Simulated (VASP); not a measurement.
Set up this calculation in VASP 6.6.1, as an ASE script.

* Task: single point
* Functional: PBE
* Potentials or basis: VASP PAW PBE potentials, release 64 (N, C)
* Cutoff: 520 eV
* k mesh: 8 × 8 × 8
* Occupations: gaussian, width 0.02 eV
* Spin: no spin polarisation
* Further INCAR settings: ALGO = Normal; EDIFF = 1.00e-06

The structure of C3N4 lies in POSCAR:

```
C3N4
1.0
    3.4567650000      0.0000000000      0.0000000000
    0.0000000000      3.4567650000      0.0000000000
    0.0000000000      0.0000000000      3.4567650000
N C
4 3
Direct
    0.7543130000      0.2456870000      0.2456870000
    0.2456870000      0.7543130000      0.2456870000
    0.7543130000      0.7543130000      0.7543130000
    0.2456870000      0.2456870000      0.7543130000
    0.0000000000      0.5000000000      0.0000000000
    0.5000000000      0.0000000000      0.0000000000
    0.0000000000      0.0000000000      0.5000000000
```

The cell comes from a database or a generator and needn't be the stable form of this composition.

One way to write it, as run:

run.py

```python
from ase.calculators.vasp import Vasp
from ase.dft.bandgap import bandgap
from ase.io import read

atoms = read('POSCAR')
calc = Vasp(
    directory='calc',
    xc='pbe',
    pp='PBE',
    setups='materialsproject',
    prec='Accurate',
    encut=520,
    ediff=1e-06,
    ismear=0,
    sigma=0.02,
    lreal=False,
    lasph=True,
    nelm=80,
    algo='Normal',
    isif=2,
    lwave=False,
    lcharg=False,
    kpts=[8, 8, 8],
    gamma=True,
)
atoms.calc = calc

print('energy (eV):', atoms.get_potential_energy())
print('free energy (eV):', atoms.get_potential_energy(force_consistent=True))
print('forces (eV/A):')
print(atoms.get_forces())
print('stress (eV/A^3, Voigt):', atoms.get_stress())
print('Fermi level (eV):', calc.get_fermi_level())
gap, top, bottom = bandgap(calc)
print('band gap (eV):', gap, 'from (spin, k, band)', top, 'to', bottom)
```

Potentials or basis: VASP PAW PBE potentials, release 64 (N, C).

The run is started by

```bash
$ python run.py
```

Results of the run:

```yaml
Pressure: -0.2 GPa
Band_gap_on_the_k_mesh: 2.50 eV, direct
```

Wall time 20 s on 1 thread of Intel(R) Xeon(R) 6975P-C (Granite Rapids) (shared host), peak memory 0.16 GiB.
